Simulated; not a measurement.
Bands of CaGaSiH

```yaml
crystal:
  lattice:
    - [4.09110, 0.00000, 0.00000]
    - [-2.04555, 3.54300, 0.00000]
    - [0.00000, 0.00000, 4.76280]
  atoms:
    - { symbol: Ca, position: [0.33333, 0.66667, 0.00000] }
    - { symbol: Ga, position: [0.00000, 0.00000, 0.55680] }
    - { symbol: Si, position: [0.66667, 0.33333, 0.43370] }
    - { symbol: H, position: [0.00000, 0.00000, 0.92500] }
```

Atoms are numbered in the order listed.

The cell is COD entry 4124017, as deposited and not checked against the literature; nothing was relaxed.

Level of theory: DFT, PBEsol, all-electron LAPW, scalar-relativistic.

The runs use a Γ-centred 8×8×6 k mesh, Fermi–Dirac smearing of 0.02 eV, basis error target 1 meV/atom, no spin polarisation.

Points in fractions of the reciprocal vectors of this cell: Γ (0, 0, 0), M (0.5, 0, 0), K (0.333, 0.333, 0), A (0, 0, 0.5), L (0.5, 0, 0.5), H (0.333, 0.333, 0.5). The path runs Γ–M–K–Γ–A–L–H–A–L. Energies are in eV from the top of the valence band; (×n) counts levels within 4 meV of each other, which need not be degenerate by symmetry.

(1) Metal or insulator at this level of theory?

(2) Tabulate bands 23 to 29, counted from the lowest band of the run, along the path.

Results:

(1) An insulator or semiconductor: gap 0.16 eV, indirect from A (0, 0, 0.5) to M (0.5, 0, 0) (so small a gap may close at points that the mesh and path miss).

(2) 
```json
{"k (1/Å)": "0.00", "point": "Γ", "band 23": "-4.76", "band 24": "-2.33", "band 25": "-0.87", "band 26": "-0.87", "band 27": "0.98", "band 28": "2.81", "band 29": "2.81"}
{"k (1/Å)": "0.13", "point": "", "band 23": "-4.78", "band 24": "-2.30", "band 25": "-1.32", "band 26": "-0.96", "band 27": "1.39", "band 28": "2.41", "band 29": "2.79"}
{"k (1/Å)": "0.25", "point": "", "band 23": "-4.87", "band 24": "-2.27", "band 25": "-2.01", "band 26": "-1.17", "band 27": "1.44", "band 28": "2.55", "band 29": "2.78"}
{"k (1/Å)": "0.38", "point": "", "band 23": "-5.12", "band 24": "-2.81", "band 25": "-1.97", "band 26": "-1.43", "band 27": "0.99", "band 28": "2.66", "band 29": "2.76"}
{"k (1/Å)": "0.51", "point": "", "band 23": "-5.61", "band 24": "-3.21", "band 25": "-1.74", "band 26": "-1.69", "band 27": "0.65", "band 28": "2.16", "band 29": "2.54"}
{"k (1/Å)": "0.63", "point": "", "band 23": "-6.27", "band 24": "-3.40", "band 25": "-1.89", "band 26": "-1.47", "band 27": "0.42", "band 28": "1.69", "band 29": "2.36"}
{"k (1/Å)": "0.76", "point": "", "band 23": "-6.94", "band 24": "-3.48", "band 25": "-2.02", "band 26": "-1.23", "band 27": "0.25", "band 28": "1.40", "band 29": "2.27"}
{"k (1/Å)": "0.89", "point": "M", "band 23": "-7.29", "band 24": "-3.50", "band 25": "-2.07", "band 26": "-1.12", "band 27": "0.16", "band 28": "1.32", "band 29": "2.25"}
{"k (1/Å)": "0.96", "point": "", "band 23": "-7.29", "band 24": "-3.51", "band 25": "-2.21", "band 26": "-1.11", "band 27": "0.29", "band 28": "1.34", "band 29": "2.20"}
{"k (1/Å)": "1.03", "point": "", "band 23": "-7.28", "band 24": "-3.56", "band 25": "-2.52", "band 26": "-1.10", "band 27": "0.53", "band 28": "1.43", "band 29": "2.22"}
{"k (1/Å)": "1.11", "point": "", "band 23": "-7.27", "band 24": "-3.69", "band 25": "-2.80", "band 26": "-1.08", "band 27": "0.61", "band 28": "1.62", "band 29": "2.46"}
{"k (1/Å)": "1.18", "point": "", "band 23": "-7.29", "band 24": "-3.92", "band 25": "-2.96", "band 26": "-1.06", "band 27": "0.56", "band 28": "1.79", "band 29": "2.89"}
{"k (1/Å)": "1.25", "point": "", "band 23": "-7.33", "band 24": "-4.16", "band 25": "-3.01", "band 26": "-1.03", "band 27": "0.47", "band 28": "1.92", "band 29": "3.22"}
{"k (1/Å)": "1.33", "point": "", "band 23": "-7.43", "band 24": "-4.34", "band 25": "-3.02", "band 26": "-1.00", "band 27": "0.40", "band 28": "2.03", "band 29": "3.25"}
{"k (1/Å)": "1.40", "point": "K", "band 23": "-7.52", "band 24": "-4.40", "band 25": "-3.02", "band 26": "-0.99", "band 27": "0.37", "band 28": "2.07", "band 29": "3.22"}
{"k (1/Å)": "1.54", "point": "", "band 23": "-7.14", "band 24": "-4.19", "band 25": "-3.03", "band 26": "-1.06", "band 27": "0.51", "band 28": "1.94", "band 29": "3.26"}
{"k (1/Å)": "1.69", "point": "", "band 23": "-6.53", "band 24": "-3.68", "band 25": "-3.02", "band 26": "-1.27", "band 27": "0.93", "band 28": "1.77", "band 29": "2.88"}
{"k (1/Å)": "1.84", "point": "", "band 23": "-5.87", "band 24": "-3.18", "band 25": "-2.77", "band 26": "-1.55", "band 27": "1.53", "band 28": "1.77", "band 29": "2.37"}
{"k (1/Å)": "1.98", "point": "", "band 23": "-5.28", "band 24": "-2.87", "band 25": "-2.12", "band 26": "-1.82", "band 27": "1.85", "band 28": "1.91", "band 29": "2.41"}
{"k (1/Å)": "2.13", "point": "", "band 23": "-4.92", "band 24": "-2.35", "band 25": "-2.05", "band 26": "-1.40", "band 27": "1.87", "band 28": "2.02", "band 29": "2.82"}
{"k (1/Å)": "2.28", "point": "", "band 23": "-4.79", "band 24": "-2.29", "band 25": "-1.42", "band 26": "-1.00", "band 27": "1.50", "band 28": "2.31", "band 29": "2.77"}
{"k (1/Å)": "2.42", "point": "Γ", "band 23": "-4.76", "band 24": "-2.33", "band 25": "-0.87", "band 26": "-0.87", "band 27": "0.98", "band 28": "2.81", "band 29": "2.81"}
{"k (1/Å)": "2.52", "point": "", "band 23": "-4.92", "band 24": "-2.17", "band 25": "-0.85", "band 26": "-0.85", "band 27": "1.02", "band 28": "2.61", "band 29": "2.61"}
{"k (1/Å)": "2.61", "point": "", "band 23": "-5.30", "band 24": "-1.78", "band 25": "-0.79", "band 26": "-0.79", "band 27": "1.11", "band 28": "2.28", "band 29": "2.28"}
{"k (1/Å)": "2.71", "point": "", "band 23": "-5.76", "band 24": "-1.31", "band 25": "-0.70", "band 26": "-0.70", "band 27": "1.25", "band 28": "1.98", "band 29": "1.98"}
{"k (1/Å)": "2.80", "point": "", "band 23": "-6.19", "band 24": "-0.85", "band 25": "-0.58", "band 26": "-0.58", "band 27": "1.39", "band 28": "1.73", "band 29": "1.73"}
{"k (1/Å)": "2.89", "point": "", "band 23": "-6.56", "band 24": "-0.46", "band 25": "-0.46", "band 26": "-0.44", "band 27": "1.46", "band 28": "1.52", "band 29": "1.52"}
{"k (1/Å)": "2.99", "point": "", "band 23": "-6.80", "band 24": "-0.36", "band 25": "-0.36", "band 26": "-0.13", "band 27": "1.39", "band 28": "1.39", "band 29": "1.42"}
{"k (1/Å)": "3.08", "point": "A", "band 23": "-6.89", "band 24": "-0.32", "band 25": "-0.32", "band 26": "0.00", "band 27": "1.34", "band 28": "1.34", "band 29": "1.37"}
{"k (1/Å)": "3.21", "point": "", "band 23": "-6.84", "band 24": "-1.01", "band 25": "-0.54", "band 26": "-0.20", "band 27": "1.38", "band 28": "1.57", "band 29": "2.00"}
{"k (1/Å)": "3.34", "point": "", "band 23": "-6.71", "band 24": "-2.12", "band 25": "-0.97", "band 26": "-0.64", "band 27": "1.39", "band 28": "1.99", "band 29": "2.23"}
{"k (1/Å)": "3.46", "point": "", "band 23": "-6.51", "band 24": "-3.20", "band 25": "-1.41", "band 26": "-1.12", "band 27": "1.31", "band 28": "2.37", "band 29": "2.37"}
{"k (1/Å)": "3.59", "point": "", "band 23": "-6.31", "band 24": "-4.15", "band 25": "-1.77", "band 26": "-1.57", "band 27": "1.21", "band 28": "2.53", "band 29": "2.76"}
{"k (1/Å)": "3.72", "point": "", "band 23": "-6.28", "band 24": "-4.80", "band 25": "-2.05", "band 26": "-1.93", "band 27": "1.12", "band 28": "2.59", "band 29": "3.21"}
{"k (1/Å)": "3.84", "point": "", "band 23": "-6.55", "band 24": "-5.02", "band 25": "-2.21", "band 26": "-2.18", "band 27": "1.06", "band 28": "2.52", "band 29": "3.61"}
{"k (1/Å)": "3.97", "point": "L", "band 23": "-6.77", "band 24": "-5.03", "band 25": "-2.27", "band 26": "-2.27", "band 27": "1.04", "band 28": "2.47", "band 29": "3.56"}
{"k (1/Å)": "4.04", "point": "", "band 23": "-6.78", "band 24": "-5.02", "band 25": "-2.40", "band 26": "-2.24", "band 27": "1.19", "band 28": "2.43", "band 29": "3.57"}
{"k (1/Å)": "4.12", "point": "", "band 23": "-6.80", "band 24": "-5.00", "band 25": "-2.68", "band 26": "-2.20", "band 27": "1.59", "band 28": "2.31", "band 29": "3.58"}
{"k (1/Å)": "4.19", "point": "", "band 23": "-6.85", "band 24": "-4.96", "band 25": "-3.02", "band 26": "-2.15", "band 27": "2.06", "band 28": "2.16", "band 29": "3.61"}
{"k (1/Å)": "4.26", "point": "", "band 23": "-6.93", "band 24": "-4.92", "band 25": "-3.35", "band 26": "-2.10", "band 27": "1.87", "band 28": "2.67", "band 29": "3.64"}
{"k (1/Å)": "4.33", "point": "", "band 23": "-7.05", "band 24": "-4.88", "band 25": "-3.61", "band 26": "-2.05", "band 27": "1.65", "band 28": "3.11", "band 29": "3.64"}
{"k (1/Å)": "4.41", "point": "", "band 23": "-7.23", "band 24": "-4.84", "band 25": "-3.77", "band 26": "-2.02", "band 27": "1.51", "band 28": "3.38", "band 29": "3.61"}
{"k (1/Å)": "4.48", "point": "H", "band 23": "-7.45", "band 24": "-4.83", "band 25": "-3.82", "band 26": "-2.01", "band 27": "1.45", "band 28": "3.50", "band 29": "3.56"}
{"k (1/Å)": "4.63", "point": "", "band 23": "-6.92", "band 24": "-4.86", "band 25": "-3.65", "band 26": "-2.02", "band 27": "1.65", "band 28": "3.22", "band 29": "3.59"}
{"k (1/Å)": "4.77", "point": "", "band 23": "-6.41", "band 24": "-4.83", "band 25": "-3.25", "band 26": "-1.93", "band 27": "2.09", "band 28": "2.80", "band 29": "3.33"}
{"k (1/Å)": "4.92", "point": "", "band 23": "-6.24", "band 24": "-4.42", "band 25": "-2.69", "band 26": "-1.66", "band 27": "2.20", "band 28": "2.56", "band 29": "3.03"}
{"k (1/Å)": "5.07", "point": "", "band 23": "-6.41", "band 24": "-3.54", "band 25": "-2.03", "band 26": "-1.22", "band 27": "1.86", "band 28": "2.41", "band 29": "2.75"}
{"k (1/Å)": "5.21", "point": "", "band 23": "-6.65", "band 24": "-2.41", "band 25": "-1.31", "band 26": "-0.70", "band 27": "1.57", "band 28": "2.10", "band 29": "2.46"}
{"k (1/Å)": "5.36", "point": "", "band 23": "-6.83", "band 24": "-1.17", "band 25": "-0.64", "band 26": "-0.23", "band 27": "1.39", "band 28": "1.64", "band 29": "2.11"}
{"k (1/Å)": "5.50", "point": "A", "band 23": "-6.89", "band 24": "-0.32", "band 25": "-0.32", "band 26": "0.00", "band 27": "1.34", "band 28": "1.34", "band 29": "1.37"}
```

Run time: the run behind this (4 atoms in its input) needed 1.7 min of wall time on one thread of Arm Neoverse V2, with a peak memory of 0.51 GiB. The command was `dft run input.yaml --threads 1 --pin off --max-ram 4096MiB --backend cpu --events-out ev --progress --plain --runs-dir out`. The host was shared, and the program was a development build.
